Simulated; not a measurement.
Runs of the program on AlFe. The structure is cubic, space group Pm-3m (No. 221). The conventional cell has a = 2.910 Å, b = 2.910 Å, c = 2.910 Å, α = 90.00°, β = 90.00°, γ = 90.00°. Fe (site symmetry m-3m) has 8 Al at 2.52 Å as nearest neighbours. Al (site symmetry m-3m) has 8 Fe at 2.52 Å as nearest neighbours.

| spin | fixed moment (μB) | k mesh | gap on the mesh (eV) | pressure (GPa) | moment (μB) |
| --- | --- | --- | --- | --- | --- |
| collinear, ferromagnetic start | - | 9 × 9 × 9 | none | -6.1 | 0.66 |
| collinear, ferromagnetic start | 6.0 | 8 × 8 × 8 | - | 80.6 | 6.00 |
| collinear, random start | - | 9 × 9 × 9 | none | -6.1 | 0.66 |
| collinear, ferromagnetic start | 3.8 | 8 × 8 × 8 | - | 32.4 | 3.80 |
| collinear, ferromagnetic start | 0.8 | 8 × 8 × 8 | - | (a) | 0.80 |
| collinear, ferromagnetic start | 1.5 | 8 × 8 × 8 | - | -0.2 | 1.50 |
| collinear, ferromagnetic start | 4.5 | 8 × 8 × 8 | - | 46.1 | 4.50 |
| collinear, ferromagnetic start | 3.0 | 8 × 8 × 8 | - | 16.6 | 3.00 |

Alike in all rows: task single point; level PBE; potentials or basis built-in PAW; cell as given; cutoff (eV) 420; smearing fermi-dirac 0.05 eV.

Problem. Fill in the values left out.

Solution. (a) -5.6.

Caveats: the total moment is fixed, so each spin has its own Fermi level (some runs); the thresholds are loose for stress (some runs); the pressure on the cell as given is tens of GPa (some runs).

A gap of «none» marks a metal or a gap under the smearing width.

Cost: 8 timed runs behind this (PBE single point; inputs of 2 atoms) took 0.91 to 1.6 s of wall time each (median 1.2 s), on 2 threads of Arm Neoverse V2. Launch command: `dft run input.yaml --threads 2 --pin off --max-ram 5632MiB --backend cpu --events-out ev --progress --plain --runs-dir out`. The hosts were shared, and the program was a development build.
